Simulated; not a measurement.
# MnPd (Pm-3m): settings compared

Aim: see how the results for MnPd move with the level of theory and the settings. Levels: PBEsol+D3(BJ), LDA, PBE. Tasks: relaxation of cell and atoms, single point.

Program: an electronic-structure code. These are calculated values, not measurements. Logs are shortened: lines on timing, memory, paths and dates and some standing lists are left out, and cuts for length are marked.

**1. The structure**

The structure is cubic, space group Pm-3m (No. 221). Conventional cell: a = 3.110 Å, b = 3.110 Å, c = 3.110 Å, α = 90.00°, β = 90.00°, γ = 90.00°. Pd (site symmetry m-3m) is surrounded by 8 Mn at 2.69 Å. Around Mn (site symmetry m-3m) lie 8 Pd at 2.69 Å.

The cell comes from a database or a generator and needn't be the stable form of this composition.

**2. Relaxation of cell and atoms, PBEsol+D3(BJ), collinear spin, ferromagnetic start**

Input file input.yaml:

```yaml
crystal:
  lattice:
    - [3.11012508, 0.0, 0.0]
    - [0.0, 3.11012508, 0.0]
    - [0.0, 0.0, 3.11012508]
  atoms:
    - { symbol: Pd, position: [0.5, 0.5, 0.5] }
    - { symbol: Mn, position: [0.0, 0.0, 0.0], spin: 4.0 }
hamiltonian:
  xc: pbesol
  pseudopotentials: { kind: paw }
  dispersion: d3bj
magnetization:
  spin_polarized: true
kpoints:
  mp_grid: { grid: [9, 9, 9] }
scf:
  occupations: { method: fermi_dirac, width: 0.05 }
output:
  forces: true
  stress: true
  eigenvalues: true
relax:
  f_tol: 0.01
  max_steps: 40
  cell: { stress_tol: 0.05 }
```

Potentials or basis: built-in PAW.

Started as:

```console
dft run input.yaml --threads 2 --pin off --max-ram 5632MiB --backend cpu --events-out ev --progress --plain --runs-dir out
```

Standard output:

```text
Warning: RAYON_NUM_THREADS=2 ignored (pool sized by the plan → 2); use --threads N
Engine: dft, x86_64-unknown-linux-gnu
Pseudopotentials: kind: paw
Pseudopotential: Pd, paw, valence charge 18, recommended cutoff 420 eV (normal), Pd.paw
Pseudopotential: Mn, paw, valence charge 15, recommended cutoff 420 eV (normal), Mn.paw
Functional definition: PBEsol
  exchange = pbesol_x
  correlation = pbesol_c
Crystal: 2 atoms, lattice volume = 30.084 Å³
Basis set: ecut = 420 eV, 619 PW (Γ), exchange–correlation on 48×48×48 points (8 copies of the dense FFT grid, shifted against one another)
Bands: 23, of which v1, the nominal top of the filled ones, is band 17 counted from 1 (16 counted from 0)
Symmetry: 48 space group operations
Space group: Pm-3m (ITA 221), of the structure as read, at distance tolerance 3.1e-5 Å
Magnetic group: BNS 221.92 (UNI 1594), of the structure as read, at distance tolerance 3.1e-5 Å
k-points: 35 of 729
Non-local potential: Pd, projectors of the file, l = 0: 2, l = 1: 2, l = 2: 2, l = 3: 1
Non-local potential: Mn, projectors of the file, l = 0: 3, l = 1: 2, l = 2: 3, l = 3: 1
PAW form: soft (Blöchl's): semilocal exchange-correlation on the pseudo side does not see the compensation charge
PAW frozen core: Pd, regenerated for the run's functional, and the local potential with it (the file was generated under x = pbe(κ = 0.804, μ = 0.2195149727645171), c = pbe(β = 0.06672455060314922))
PAW frozen core: Mn, regenerated for the run's functional, and the local potential with it (the file was generated under x = pbe(κ = 0.804, μ = 0.2195149727645171), c = pbe(β = 0.06672455060314922))
PAW one-centre angular grid: Pd, 590 points (default); XC on 64 Gauss nodes
PAW one-centre angular grid: Mn, 590 points (default); XC on 64 Gauss nodes
Initial density: superposition of atomic densities (chi_scale 0.1, normalization cell)
Starting moments: Σ|m| = 4 μB on 1 of 2 sites
Initial wavefunctions: pseudopotential atomic-orbital guess
Functional: x = pbesol(κ = 0.804, μ = 0.12345679012345678), c = pbesol(β = 0.046)
SCF iter   1: F=—  HF=-10778.426832 eV  |F-HF|=—  |Δ(HF+E_count)|=         —  Δρ=1.39e-1 (↑8.67e-2 ↓1.39e-1)  dr2=2.12e1  dr2_m=2.92e-1  M=4.448 μB ∫|m|=4.461 μB  β_m=0.30  ethr=3.10e-3  ⟨swp⟩=4.9  Hψ=6157  notcnv=0
Mixer restart at iter 1: flushing history
preconditioner: auto → none  [metal: Δε(μ)=0.028 eV  Ē_g=8.179 eV  σ=0.050 eV  W_gap=0.14  n_scr=6 (ndim 8)  ℏωp=27.9 eV  f_vac=0.000  D(μ)=1.98/eV (n_scr^D=18)  sad-step TF]
SCF iter   2: F=—  HF=-10776.658676 eV  |F-HF|=—  |Δ(HF+E_count)|=    1.77e0  Δρ=5.30e-2 (↑2.86e-2 ↓5.30e-2)  dr2=2.75e0  dr2_m=7.40e-2  M=4.358 μB ∫|m|=4.387 μB  β_m=0.37  ethr=3.10e-3  ⟨swp⟩=3.0  Hψ=3669  notcnv=0  defer=41
SCF iter   3: F=—  HF=-10776.311642 eV  |F-HF|=—  |Δ(HF+E_count)|=   3.47e-1  Δρ=1.94e-2 (↑1.94e-2 ↓1.30e-2)  dr2=1.18e-1  dr2_m=2.84e-2  M=4.328 μB ∫|m|=4.372 μB  β_m=0.44  ethr=3.10e-3  ⟨swp⟩=2.2  Hψ=2868  notcnv=0  defer=47
SCF iter   4: F=—  HF=-10776.316684 eV  |F-HF|=—  |Δ(HF+E_count)|=         —  Δρ=1.00e-2 (↑6.77e-3 ↓1.00e-2)  dr2=2.02e-2  dr2_m=1.06e-2  M=4.358 μB ∫|m|=4.410 μB  β_m=0.44  ethr=3.58e-4  ⟨swp⟩=2.9  Hψ=3222  notcnv=0  defer=49
Mixer restart at iter 4: flushing history
SCF iter   5: F=—  HF=-10776.317115 eV  |F-HF|=—  |Δ(HF+E_count)|=   4.31e-4  Δρ=7.15e-3 (↑7.15e-3 ↓5.16e-3)  dr2=4.64e-3  dr2_m=8.13e-3  M=4.367 μB ∫|m|=4.424 μB  β_m=0.64  ethr=6.11e-5  ⟨swp⟩=2.6  Hψ=2928  notcnv=0  defer=50
SCF iter   6: F=—  HF=-10776.325878 eV  |F-HF|=—  |Δ(HF+E_count)|=   8.76e-3  Δρ=3.12e-3 (↑6.70e-4 ↓3.12e-3)  dr2=3.15e-3  dr2_m=5.96e-4  M=4.356 μB ∫|m|=4.417 μB  β_m=0.70  ethr=1.41e-5  ⟨swp⟩=2.0  Hψ=3247  notcnv=0  defer=50
SCF iter   7: F=—  HF=-10776.330765 eV  |F-HF|=—  |Δ(HF+E_count)|=   4.89e-3  Δρ=3.34e-3 (↑3.34e-3 ↓1.31e-3)  dr2=5.28e-3  dr2_m=5.16e-4  M=4.369 μB ∫|m|=4.432 μB  β_m=0.55  ethr=9.54e-6  ⟨swp⟩=2.0  Hψ=3016  notcnv=0  defer=50
SCF iter   8: F=—  HF=-10776.329601 eV  |F-HF|=—  |Δ(HF+E_count)|=   1.16e-3  Δρ=8.16e-4 (↑7.49e-4 ↓8.16e-4)  dr2=4.10e-4  dr2_m=9.24e-5  M=4.361 μB ∫|m|=4.425 μB  β_m=0.54  ethr=9.54e-6  ⟨swp⟩=2.1  Hψ=2593  notcnv=0  defer=50
SCF iter   9: F=—  HF=-10776.329669 eV  |F-HF|=—  |Δ(HF+E_count)|=   6.78e-5  Δρ=2.26e-4 (↑2.26e-4 ↓1.70e-4)  dr2=1.47e-5  dr2_m=7.37e-6  M=4.361 μB ∫|m|=4.425 μB  β_m=0.72  ethr=1.24e-6  ⟨swp⟩=2.0  Hψ=2230  notcnv=0  defer=50
SCF iter  10: F=—  HF=-10776.329668 eV  |F-HF|=—  |Δ(HF+E_count)|=   8.30e-7  Δρ=2.98e-5 (↑2.10e-5 ↓2.98e-5)  dr2=2.22e-7  dr2_m=1.42e-7  M=4.361 μB ∫|m|=4.425 μB  β_m=0.85  ethr=4.44e-8  ⟨swp⟩=2.1  Hψ=2261  notcnv=0  defer=50
SCF iter  11: F=—  HF=-10776.329668 eV  |F-HF|=—  |Δ(HF+E_count)|=   5.70e-8  Δρ=2.10e-6 (↑1.23e-6 ↓2.10e-6)  dr2=9.04e-10  dr2_m=6.42e-10  M=4.361 μB ∫|m|=4.425 μB  β_m=0.93  ethr=6.73e-10  ⟨swp⟩=2.1  Hψ=2439  notcnv=0  defer=50
[... 74 lines left out ...]
SCF iter   3: F=—  HF=-10776.405074 eV  |F-HF|=—  |Δ(HF+E_count)|=   6.44e-7  Δρ=3.37e-5 (↑2.77e-5 ↓3.37e-5)  dr2=1.99e-7  dr2_m=7.13e-8  M=4.302 μB ∫|m|=4.355 μB  β_m=0.56  ethr=5.29e-9  ⟨swp⟩=2.0  Hψ=2689  notcnv=0
SCF iter   4: F=—  HF=-10776.405076 eV  |F-HF|=—  |Δ(HF+E_count)|=   1.50e-6  Δρ=1.95e-5 (↑9.41e-6 ↓1.95e-5)  dr2=2.63e-7  dr2_m=9.60e-9  M=4.302 μB ∫|m|=4.355 μB  β_m=0.56  ethr=3.80e-10  ⟨swp⟩=2.2  Hψ=2640  notcnv=0
SCF iter   5: F=—  HF=-10776.405076 eV  |F-HF|=—  |Δ(HF+E_count)|=   4.28e-7  Δρ=1.50e-5 (↑1.00e-5 ↓1.50e-5)  dr2=6.71e-8  dr2_m=3.10e-8  M=4.302 μB ∫|m|=4.355 μB  β_m=0.78  ethr=3.80e-10  ⟨swp⟩=2.0  Hψ=2498  notcnv=0
SCF iter   6: F=—  HF=-10776.405077 eV  |F-HF|=—  |Δ(HF+E_count)|=   3.90e-7  Δρ=7.17e-6 (↑7.17e-6 ↓5.33e-6)  dr2=5.54e-8  dr2_m=4.20e-10  M=4.302 μB ∫|m|=4.355 μB  β_m=0.82  ethr=1.28e-10  ⟨swp⟩=2.8  Hψ=3063  notcnv=0
SCF iter   7: F=—  HF=-10776.405077 eV  |F-HF|=—  |Δ(HF+E_count)|=   4.28e-8  Δρ=1.47e-6 (↑1.47e-6 ↓9.80e-7)  dr2=2.06e-9  dr2_m=2.72e-11  M=4.302 μB ∫|m|=4.355 μB  β_m=0.91  ethr=1.06e-10  ⟨swp⟩=2.5  Hψ=2589  notcnv=0
SCF iter   8: F=—  HF=-10776.405077 eV  |F-HF|=—  |Δ(HF+E_count)|=   1.24e-9  Δρ=1.31e-7 (↑1.31e-7 ↓1.23e-7)  dr2=1.34e-11  dr2_m=8.23e-13  M=4.302 μB ∫|m|=4.355 μB  β_m=0.95  ethr=3.93e-12  ⟨swp⟩=2.0  Hψ=2629  notcnv=0
SCF iter   9: F=-10776.405077 eV  HF=-10776.405077 eV  |F-HF|=1.09e-11  |Δ(HF+E_count)|=  1.13e-10  Δρ=1.14e-7 (↑1.06e-7 ↓1.14e-7)  dr2=1.22e-11  dr2_m=9.22e-14  M=4.302 μB ∫|m|=4.355 μB  ethr=1.00e-12  ⟨swp⟩=3.7  Hψ=6045  notcnv=0
SCF 6 converged in 9 iterations: F = -10776.405077 eV  dr2 = 1.22e-11
relax step   6: F+E_penalty+E_count = -10776.40507675 eV  Δ(F+E_penalty+E_count) = +8.215e-4 eV  max|allowed force component| = 2.925e-30 eV/Å  Δτ_max = 0.0000 Å  P = +0.027 GPa  Ω = 27.952 Å³  stress off target by 2.73e-2 GPa  SCF on the basis re-selected at this cell (its energy is not comparable with the rows above)  (9 SCF iters)
basis re-selected at this cell: Δ(F+E_penalty+E_count) = +8.215e-4 eV, ΔP = +0.026 GPa vs the last step (what re-selecting the basis moved, of the pressure what is left beyond the Pulay correction that the steps carried, after the strain that the cell walked since its last selection, with what the two solves' SCF thresholds leave and, on support functions, any second-order correction that the steps lacked; it is no measure of the basis error at this ecutwfc). This SCF's stress stands 2.73e-2 GPa from its target on what of the cell is left free (relax.cell.stress_tol is 5.00e-2 GPa) and its largest allowed force component is 2.93e-30 eV/Å (relax.f_tol is 1.00e-2 eV/Å): within both
SCF converged after 9 iterations
Magnetization: 4.3019 μB (18.6510 up, 14.3490 down)
Absolute magnetization: 4.3552 μB (∫|ρ↑−ρ↓|, with the PAW one-centre terms)
Spin contamination: 0.0781 ħ² per cell (⟨S²⟩ above its minimum at these occupations)
Per-site moments (μB) at R_I (Å): [(0.3785506929951676, 1.0841612910726293), (3.7663544706152177, 1.0841612910726293)]
Free energy (F): -10776.405077 eV
Harris-Foulkes:  -10776.405077 eV  (|F-HF|=1.09e-11)
Internal energy: -10776.391817 eV  (E = F + TS)
E sigma→0 (E₀):  -10776.398447 eV
Entropy (-TS):   -0.013260 eV (-6.630 meV/atom)
Fermi energy:    18.799309 eV
--- Per-component energies (eV) ---
  E_band       = -353.496032
  E_kinetic    = 816.866196
  E_local      = -3547.892210  (includes V_loc(G=0)·N_el)
  E_nonlocal   = 467.795617
  E_hartree    = 1449.027633
  E_xc         = -280.406137
  E_vxc        = -356.055208  (∫ρ·V_xc dr)
  E_paw        = -4958.635661  (= ΣΔE_a)
  E_vpaw       = -632.265634  (= ΣTr[D̂ρ^β])
  E_aug_tail   = 0.000201  (compensation charges beyond the density's cutoff)
  E_ewald      = -4722.729275
  E_disp       = -0.890356  (pairwise vdW)
  E_core_change = 0.472174  (= ΣΔE_core)
  E_smearing   = -0.013260  (= −TS)
  E_closure    = 0.000000  (closes the sum)
  Σ components = -10776.405077   (vs F -10776.405077, Δ=0.00e0)
--- Forces (eV/Å), atoms counted from 1 ---
  atom   1  Pd    -0.00000000    -0.00000000    -0.00000000
  atom   2  Mn    -0.00000000     0.00000000    -0.00000000
  max |Σ_I F_I| component: 6.77e-30 eV/Å
--- Stress (GPa, compression-positive) ---
        0.027274       0.000000      -0.000000
        0.000000       0.027274      -0.000000
       -0.000000      -0.000000       0.027274
  P = ⅓ Tr σ = 0.0273 GPa (0.273 kbar)
--- Band table (eV; the first three rows and the last of 70) ---
  k-point 0 ↑: bands = ["-66.2544", "-62.0874", "-31.9908", "-31.9908", "-31.9908", "-30.9170", "-30.9170", "-30.9170", "10.2126", "12.8917", "12.8917", "15.3171", "15.3171", "15.3171", "17.0282", "17.0282", "18.1253", "18.1253", "18.1253", "26.6652", "26.6652", "26.6652", "33.6494"]
  k-point 1 ↑: bands = ["-66.2537", "-62.0871", "-31.9973", "-31.9878", "-31.9878", "-30.9252", "-30.9190", "-30.9190", "10.4483", "12.9946", "13.0242", "15.3071", "15.3071", "15.3906", "16.8999", "17.0775", "17.8859", "17.8859", "18.0359", "25.4444", "27.1778", "27.1778", "33.5388"]
  k-point 2 ↑: bands = ["-66.2522", "-62.0863", "-32.0140", "-31.9803", "-31.9803", "-30.9461", "-30.9242", "-30.9242", "11.1192", "13.2916", "13.3675", "15.2944", "15.2944", "15.6028", "16.5376", "17.2171", "17.3358", "17.3358", "17.7835", "23.1102", "28.5381", "28.5381", "33.2489"]
  k-point 34 ↓: bands = ["-65.9119", "-57.9876", "-31.7032", "-31.7025", "-31.7025", "-26.9666", "-26.9666", "-26.9656", "14.1340", "14.2222", "14.2222", "17.0115", "17.0115", "17.5446", "18.1825", "18.1825", "21.2882", "21.2882", "25.4907", "26.8097", "26.8097", "27.4348", "28.3691"]
--- Relaxed structure (5 steps of the walk, 5 accepted, 1 SCFs on fresh bases) ---
  F+E_penalty+E_count = -10776.40507675 eV   max|allowed force component| = 2.925e-30 eV/Å   (the final SCF, on the basis selected at the relaxed cell)
  cell:  # Å, volume = 27.9523 Å³
    - [3.0348645490703263, -8.566375898472392e-34, -8.66668474974256e-34]
    - [-1.0231502829557193e-34, 3.0348645490703263, 1.925929944387236e-34]
    - [-8.66668474974256e-34, 1.2839532962581572e-34, 3.0348645490703263]
  atoms:
    - { symbol: Pd, position: [0.5, 0.5, 0.5] }
    - { symbol: Mn, position: [8.256602311682167e-35, -4.5153293891985946e-36, -1.5481129334411316e-35] }
```

Wall time 10 s (2 threads of AMD EPYC 7R13 (Zen 3), shared host); peak memory 0.39 GiB.

Results:

| Item | Value |
| --- | --- |
| Free energy | -10776.4051 eV |
| Relaxed volume | 13.98 Å³/atom |
| Relaxed cell | a = 3.035 Å, b = 3.035 Å, c = 3.035 Å, α = 90.00°, β = 90.00°, γ = 90.00° |
| Space group after relaxing (to 0.05 Å) | Pm-3m (No. 221) |
| Energy gained by relaxing | 37.7 meV/atom |
| Ionic steps | 6 |
| Pressure after relaxing | 0.0 GPa |
| Band gap on the k mesh | none (metal or under the smearing width) |
| Net moment | 4.30 μB per cell |
| Absolute moment | 4.36 μB per cell |
| Site moments | Pd +0.38; Mn +3.77 μB |

The path:
| step | energy change (eV) | largest force (eV/Å) | volume (Å³) |
| --- | --- | --- | --- |
| 1 | 0.0000 | 0.0000 | 30.08 |
| 2 | -0.0610 | 0.0000 | 27.09 |
| 3 | -0.0758 | 0.0000 | 28.10 |
| 4 | -0.0762 | 0.0000 | 27.96 |
| 5 | -0.0762 | 0.0000 | 27.95 |
| 6 | -0.0754 | 0.0000 | 27.95 |

Final structure:
```
CELL_PARAMETERS angstrom
3.03486 0.00000 0.00000
0.00000 3.03486 0.00000
0.00000 0.00000 3.03486
ATOMIC_POSITIONS crystal
Pd 0.50000 0.50000 0.50000
Mn 0.00000 0.00000 0.00000
```

Caveat: the plane-wave basis is chosen anew once the cell has moved, so the energies of steps on either side of that aren't comparable; pairwise dispersion overbinds metals, which lowers pressure and volume; the PAW data sets come from PBE, with cores solved anew for the run's functional, which leaves a small shift of forces and pressure.

**3. Relaxation of cell and atoms, LDA, collinear spin, ferromagnetic start**

input.yaml: that of step 2 with these lines changed.

```diff
@@ -9,5 +9,4 @@
 hamiltonian:
-  xc: pbesol
+  xc: lda
   pseudopotentials: { kind: paw }
-  dispersion: d3bj
 magnetization:
@@ -22,2 +21,6 @@
   eigenvalues: true
+  write_density: true
+  write_potential: true
+  elf: true
+  volumetric_format: npy
 relax:
```

Potentials or basis: built-in PAW.

Started as:

```console
dft run input.yaml --threads 2 --pin off --max-ram 5632MiB --backend cpu --events-out ev --progress --plain --runs-dir out
```

Standard output:

```text
Warning: RAYON_NUM_THREADS=2 ignored (pool sized by the plan → 2); use --threads N
[... 4 set-up lines as earlier in the session ...]
Functional definition: SPW92
  exchange = slater_x
  correlation = pw_c
[... 136 lines left out ...]
--- Stress (GPa, compression-positive) ---
        0.002384       0.000000       0.000000
        0.000000       0.002384      -0.000000
        0.000000      -0.000000       0.002384
  P = ⅓ Tr σ = 0.0024 GPa (0.024 kbar)
--- Band table (eV; the first three rows and the last of 70) ---
  k-point 0 ↑: bands = ["-66.2509", "-61.5896", "-32.0207", "-32.0207", "-32.0207", "-30.6549", "-30.6549", "-30.6549", "10.1320", "12.8222", "12.8222", "15.2644", "15.2644", "15.2644", "17.0728", "17.0728", "18.1544", "18.1544", "18.1544", "26.6477", "26.6477", "26.6477", "33.7949"]
  k-point 1 ↑: bands = ["-66.2503", "-61.5893", "-32.0280", "-32.0181", "-32.0181", "-30.6631", "-30.6566", "-30.6566", "10.3693", "12.9251", "12.9570", "15.2521", "15.2521", "15.3381", "16.9430", "17.1226", "17.9122", "17.9122", "18.0641", "25.4357", "27.1664", "27.1664", "33.6801"]
  k-point 2 ↑: bands = ["-66.2486", "-61.5884", "-32.0464", "-32.0114", "-32.0114", "-30.6837", "-30.6608", "-30.6608", "11.0440", "13.2213", "13.3076", "15.2321", "15.2321", "15.5504", "16.5778", "17.2624", "17.3590", "17.3590", "17.8100", "23.1062", "28.5403", "28.5403", "33.3802"]
  k-point 34 ↓: bands = ["-65.9048", "-57.6649", "-31.7359", "-31.7351", "-31.7351", "-26.9128", "-26.9128", "-26.9117", "14.0769", "14.1674", "14.1674", "16.9277", "16.9277", "17.4307", "18.0719", "18.0719", "21.0369", "21.0369", "25.4920", "26.8507", "26.8507", "27.3509", "28.2684"]
--- Relaxed structure (5 steps of the walk, 5 accepted, 1 SCFs on fresh bases) ---
  F+E_penalty+E_count = -10685.66628592 eV   max|allowed force component| = 1.512e-30 eV/Å   (the final SCF, on the basis selected at the relaxed cell)
  cell:  # Å, volume = 27.7423 Å³
    - [3.0272456343243612, -6.650476839212174e-34, 2.587968362770348e-34]
    - [-7.934430135470332e-34, 3.0272456343243612, 1.2839532962581572e-34]
    - [-1.9058681741332022e-34, 1.2839532962581572e-34, 3.0272456343243612]
  atoms:
    - { symbol: Pd, position: [0.5, 0.5, 0.5] }
    - { symbol: Mn, position: [1.651320462337322e-34, -1.4191035223228583e-35, -1.5481129334414245e-35] }
```

Wall time 10 s (2 threads of AMD EPYC 7R13 (Zen 3), shared host); peak memory 0.39 GiB.

Results:

| Quantity | Value |
| --- | --- |
| Free energy | -10685.6663 eV |
| Relaxed volume | 13.87 Å³/atom |
| Relaxed cell | a = 3.027 Å, b = 3.027 Å, c = 3.027 Å, α = 90.00°, β = 90.00°, γ = 90.00° |
| Space group after relaxing (to 0.05 Å) | Pm-3m (No. 221) |
| Energy gained by relaxing | 47.0 meV/atom |
| Ionic steps | 6 |
| Pressure after relaxing | 0.0 GPa |
| Band gap on the k mesh | none (metal or under the smearing width) |
| Net moment | 4.30 μB per cell |
| Absolute moment | 4.32 μB per cell |
| Site moments | Pd +0.41; Mn +3.70 μB |

Step by step:
| step | energy change (eV) | largest force (eV/Å) | volume (Å³) |
| --- | --- | --- | --- |
| 1 | 0.0000 | 0.0000 | 30.08 |
| 2 | -0.0715 | 0.0000 | 26.71 |
| 3 | -0.0938 | 0.0000 | 27.92 |
| 4 | -0.0945 | 0.0000 | 27.76 |
| 5 | -0.0945 | 0.0000 | 27.74 |
| 6 | -0.0939 | 0.0000 | 27.74 |

Final structure:
```xyz
2
Lattice="3.0272 0.0000 0.0000 0.0000 3.0272 0.0000 0.0000 0.0000 3.0272" Properties=species:S:1:pos:R:3 pbc="T T T"
Pd    1.5136    1.5136    1.5136
Mn    0.0000    0.0000    0.0000
```

Caveat: the plane-wave basis is chosen anew once the cell has moved, so the energies of steps on either side of that aren't comparable; the PAW data sets come from PBE, with cores solved anew for the run's functional, which leaves a small shift of forces and pressure.

(Continued in part 2 of 2.)
